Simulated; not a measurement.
All cells below were computed with PBE (plane-wave PAW, no spin polarisation, atoms fixed as given).

Question: Rank them by formation energy per atom at these unrelaxed geometries, against the elements' usual phases, most negative first.
A.
BaBrF (420 eV, 6×6×4 mesh on the cell that ran, as a rule the primitive one, cold 0.026 eV)
```cif
data_structure
_symmetry_space_group_name_H-M 'P4/nmm:1'
_symmetry_Int_Tables_number 129
_cell_length_a 4.5214
_cell_length_b 4.5214
_cell_length_c 7.4631
_cell_angle_alpha 90.000
_cell_angle_beta 90.000
_cell_angle_gamma 90.000
_cell_volume 152.57
loop_
_atom_site_label
_atom_site_type_symbol
_atom_site_symmetry_multiplicity
_atom_site_Wyckoff_symbol
_atom_site_fract_x
_atom_site_fract_y
_atom_site_fract_z
_atom_site_occupancy
Ba1 Ba 2 c 0.50000 0.00000 0.19110 1
Br1 Br 2 c 0.50000 0.00000 0.64970 1
F1 F 2 a 0.00000 0.00000 0.00000 1
```
B.
KSn (420 eV, 9×9×9 mesh on the cell that ran, as a rule the primitive one, fermi-dirac 0.1 eV)
```
K Sn
1.0
     0.00000    3.24422    3.24422
     3.24422    0.00000    3.24422
     3.24422    3.24422    0.00000
K Sn
1 1
Direct
  0.00000 0.00000 0.00000
  0.50000 0.50000 0.50000
```
C.
LiNbO3 (420 eV, 6×6×6 mesh on the cell that ran, as a rule the primitive one, fermi-dirac 0.1 eV)
```cif
data_structure
_symmetry_space_group_name_H-M 'R3c:H'
_symmetry_Int_Tables_number 161
_cell_length_a 5.2919
_cell_length_b 5.2919
_cell_length_c 13.9128
_cell_angle_alpha 90.000
_cell_angle_beta 90.000
_cell_angle_gamma 120.000
_cell_volume 337.42
loop_
_atom_site_label
_atom_site_type_symbol
_atom_site_symmetry_multiplicity
_atom_site_Wyckoff_symbol
_atom_site_fract_x
_atom_site_fract_y
_atom_site_fract_z
_atom_site_occupancy
Li1 Li 6 a 0.66667 0.33333 0.05713 1
Nb1 Nb 6 a 0.66667 0.33333 0.32403 1
O1 O 18 b 0.99637 0.39023 0.25003 1
```

Answer: A (-3.12 eV), C (-2.54 eV), B (0.62 eV).

Origins: LiNbO3, a database entry at a rescaled volume; BaBrF, a database entry at a rescaled volume; KSn, a known structure type with other elements, at an estimated volume.

Timing: 3 timed runs behind this (inputs of 2 to 10 atoms) needed 11 s to 1.9 min of wall time each, on one thread (processor not recorded). The program was a development build.
